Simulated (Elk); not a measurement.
# How settings move the results for NbRu

```xyz
2
Lattice="3.0535 0.0000 0.0000 0.0000 3.0535 0.0000 0.0000 0.0000 3.4250" Properties=species:S:1:pos:R:3 pbc="T T T"
Nb    0.0000    0.0000    0.0000
Ru    1.5267    1.5267    1.7125
```

Atoms are numbered in the order listed.

Conventional cell: a = 3.053 Å, b = 3.053 Å, c = 3.425 Å, α = 90.00°, β = 90.00°, γ = 90.00°. Nb (atom 1) has 8 Ru at 2.76 Å and 4 Nb at 3.05 Å as nearest neighbours. Ru (atom 2) is surrounded by 8 Nb at 2.76 Å and 4 Ru at 3.05 Å.

Structure from Materials Project entry mp-432 (possibly hypothetical), not relaxed further.

Spin polarisation is left out, and whether a magnetic state lies lower isn't shown here.

Sphere radii of the base run: Nb 2.40, Ru 2.40 bohr.

Method: DFT, PBE, all-electron APW+lo, Dirac cores, scalar-relativistic bands in Elk 11.2.3 with local patches.

Numerical set-up: a Γ-centred 11×11×10 k mesh, Fermi–Dirac smearing of 0.0544 eV, R·Kmax = 8 on the mean sphere radius, lmax = 10, no spin polarisation; no run of a second program bears this one out, and levels, gaps and moments can depend on Elk's basis and start. One setting is then changed at a time. Where lmaxapw falls under 7, lmaxo is cut to it too; an energy that falls with a smaller angular cutoff is a truncation error, not a better state.

```
  lmaxapw  free energy less the base's (meV/atom)  Vzz Ru2 (10²¹ V/m²)  Nb1 1s below the Fermi level (eV)  charge in the sphere of Nb1 (e)  loops  basis size at Γ
10 (base)                                     0.0                 3.42                           18797.03                           38.649     17              175
        4                                       ?                    ?                           18797.02                           38.648     17              175
        6                                   -31.9                 3.42                           18797.03                           38.650     17              175
        8                                    -4.9                 3.42                           18797.03                           38.649     17              175
       12                                     0.3                 3.42                           18797.03                           38.649     17              175
```

Problem. Give the missing entry: row "4", column "Vzz Ru2 (10²¹ V/m²)".

Solution. 2.88.

Problem. What belongs in the row "4", column "free energy less the base's (meV/atom)"?

Solution. -324.

Timing: 5 timed runs behind this (inputs of 2 atoms) took 37 to 87 s of wall time each (median 67 s), on one thread of Arm Neoverse V1 (where recorded). Launch command of the longest: `OMP_NUM_THREADS=1 elk`. Some hosts were shared, so the times are rough.
